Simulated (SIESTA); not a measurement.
Crystal: SnS.

```
CELL_PARAMETERS angstrom
0.00000 2.90000 2.90000
2.90000 0.00000 2.90000
2.90000 2.90000 0.00000
ATOMIC_POSITIONS crystal
Sn 0.50000 0.50000 0.50000
S 0.00000 0.00000 0.00000
```

Measurements of this composition are mostly on another form, of space group No. 62.

* Program: SIESTA 5.4.2
* Task: single point
* Functional: PBE
* Potentials or basis: PseudoDojo 0.4 standard (PBE files)
* Basis: DZP (energy shift 0.002 Ry)
* Grid cutoff: 500 Ry
* Energy shift: 0.002 Ry
* k mesh: 8 × 8 × 8
* Occupations: fermi-dirac, width 0.05 eV
* Spin: no spin polarisation

On this cell: pressure 2.5 GPa; largest force zero by symmetry; band gap on the k mesh 0.58 eV, direct.

The same run follows on a disturbed copy (atoms moved at random, drawn with an rms of 0.05 Å):

```
Sn S
1.0
     0.00000    2.90000    2.90000
     2.90000    0.00000    2.90000
     2.90000    2.90000    0.00000
Sn S
1 1
Direct
  0.50717 0.50291 0.49969
  0.99627 0.01187 0.99932
```

What changes?

The energy moves by +0.3 meV/atom; pressure 2.5 GPa; largest force 0.028 eV/Å; band gap on the k mesh 0.58 eV, direct.

Forces on the atoms (eV/Å):
```
Sn   0.017 -0.021 -0.004
S   -0.017  0.022  0.004
```

Caveats: semicore shells carry a single zeta, which can move pressures by several GPa and volumes by a few percent; spin-orbit coupling is left out, which moves the levels of the heavy elements; the basis of atomic orbitals isn't converged, which shifts pressures, moduli and gaps.

A k mesh can miss the band edges.

Run times: of two timed runs behind this (PBE single point; inputs of 2 atoms), the shorter took 26 s of wall time and the longer 29 s, on one thread of Arm Neoverse V2. Launch command of the longer: `siesta SnS.fdf > SnS.out 2>&1`. The hosts were shared with other jobs, which can slow a run.
